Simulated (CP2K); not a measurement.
Crystal: BaC2.

```xyz
3
Lattice="4.7875 0.0000 0.0000 0.7308 4.7314 0.0000 -2.7591 -2.3657 3.1162" Properties=species:S:1:pos:R:3 pbc="T T T"
Ba    0.0000    0.0000    0.0000
C     2.2790    1.9540    0.0000
C     3.2393    2.7774    0.0000
```

The cell comes from a database or a generator and needn't be the stable form of this composition.

| Item | Value |
| --- | --- |
| Program | CP2K 2026.2 |
| Task | single point |
| Functional | PBE |
| Potentials or basis | POTENTIAL_UZH Ba GTH-PBE-q10, C GTH-PBE-q4; TZVP-MOLOPT-PBE-GTH basis |
| Density cutoff | 6123 eV |
| k mesh | 9 × 9 × 9 |
| Occupations | fermi-dirac, width 0.05 eV |
| Spin | no spin polarisation |

On this cell: pressure 0.0 GPa; largest force 0.060 eV/Å; band gap on the k mesh 1.67 eV, indirect (least direct gap 2.40 eV).

The same run follows on a disturbed copy (atoms moved at random, drawn with an rms of 0.05 Å):

```
CELL_PARAMETERS angstrom
4.78754 0.00000 0.00000
0.73076 4.73144 0.00000
-2.75915 -2.36572 3.11625
ATOMIC_POSITIONS crystal
Ba 0.00724 0.98409 0.99964
C 0.40291 0.41242 0.99864
C 0.57970 0.58688 0.00336
```

Problem. What does the disturbed cell give?

Solution. The energy moves by +3.3 meV/atom; pressure 0.4 GPa; largest force 0.480 eV/Å; band gap on the k mesh 1.68 eV, indirect (least direct gap 2.41 eV).

Forces in eV/Å, atoms in the order of the input:
```
Ba  -0.123  0.122  0.007
C   -0.291 -0.367  0.001
C    0.414  0.243 -0.008
```

Stress tensor (GPa, compression positive):
```
0.63 0.18 0.06
0.18 0.50 0.05
0.06 0.05 0.06
```

Caveats: spin-orbit coupling is left out, which moves the levels of the heavy elements; an odd mesh through Γ misses points on the zone boundary, where band edges often lie; the basis of atomic orbitals isn't converged, which shifts pressures, moduli and gaps.

Timing: of two timed runs behind this (PBE single point; inputs of 3 atoms), the shorter took 2.4 min of wall time and the longer 2.8 min, on one thread of Intel Xeon Platinum 8375C (Ice Lake). Launch command: `OMP_NUM_THREADS=1 cp2k.psmp -i bac2_scf.inp -o bac2_scf.out`. The hosts were shared, so the times are rough.
